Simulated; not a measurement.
How much do the gradients of CaSiBHO5 depend on the method?

Cell: a Materials Project structure (computed, not necessarily an observed phase), taken as it stands.

```cif
data_CaSiBHO5
_symmetry_space_group_name_H-M 'P2_1/c'
_symmetry_Int_Tables_number 14
_cell_length_a 4.9024
_cell_length_b 7.7031
_cell_length_c 9.7169
_cell_angle_alpha 90.000
_cell_angle_beta 90.220
_cell_angle_gamma 90.000
loop_
_atom_site_label
_atom_site_type_symbol
_atom_site_symmetry_multiplicity
_atom_site_Wyckoff_symbol
_atom_site_fract_x
_atom_site_fract_y
_atom_site_fract_z
Ca Ca 4 e 0.9907 0.8970 0.3371
Si Si 4 e 0.5325 0.2644 0.9157
B B 4 e 0.4325 0.0908 0.1596
H H 4 e 0.1932 0.9571 0.9236
O17 O 4 e 0.7393 0.0877 0.1643
O18 O 4 e 0.7617 0.1008 0.4628
O19 O 4 e 0.6688 0.7000 0.4566
O20 O 4 e 0.6846 0.0857 0.8543
O22 O 4 e 0.6731 0.6657 0.2103
```

One atom of each set is listed.

First run. All values are calculated (DFT, PBE, plane waves and PAW, scalar-relativistic, 420 eV cutoff, Γ-centred 4×3×2 k-points, Fermi–Dirac smearing 0.02 eV), not measured.

| site | V_zz (10²¹ V/m²) | η |
| --- | --- | --- |
| Ca | 1.99 | 0.96 |
| Si | -3.38 | 0.52 |
| B | 0.17 | 0.42 |
| H | 3.79 | 0.08 |
| O17 | 11.89 | 0.83 |
| O18 | 5.22 | 0.32 |
| O19 | 8.72 | 0.62 |
| O20 | 8.61 | 0.56 |
| O22 | 8.55 | 0.60 |

Second run. The same atoms and settings, except that the functional is r2SCAN and the cutoff is 500 eV.

(1) What does the second run give?

Answers

(1) 

| site | V_zz | η | change of V_zz |
| --- | --- | --- | --- |
| Ca | -2.06 | 1.00 | – |
| Si | -3.43 | 0.51 | -0.05 |
| B | 0.18 | 0.38 | +0.01 |
| H | 3.70 | 0.08 | -0.09 |
| O17 | 12.29 | 0.81 | +0.40 |
| O18 | 5.12 | 0.29 | -0.10 |
| O19 | 8.68 | 0.63 | -0.04 |
| O20 | 8.59 | 0.56 | -0.02 |
| O22 | 8.49 | 0.61 | -0.06 |

The largest change of V_zz along a kept axis is on O17, from 11.89 to 12.29. In per cent, |V_zz| changes by +2 on Si, -2 on H, -2 to +3 on O (all sites that start above 0.5, bar those whose gradient vanishes or changes sign or whose main axis turns by over 40°). On Ca the largest principal value lies along another axis in the second run, so the two V_zz can't be compared directly.

For the second run: At this cell the r2SCAN pressure is -5 GPa, so with r2SCAN the cell would shrink if it were relaxed. The entry's cell may itself be off. The largest force is 0.5 eV/Å, so the atoms aren't at the calculated equilibrium and relaxing them would move these values.

Cost: of two timed runs behind this (inputs of 36 atoms), the shorter took 56 s of wall time and the longer 1.7 min, on one thread of Intel Xeon Platinum 8488C (Sapphire Rapids). Launch command: `dft run input.yaml --threads 1 --pin off --max-ram 2560MiB --backend cpu --events-out ev --progress --plain --runs-dir out`. The hosts were shared with other jobs. The program was a development build.
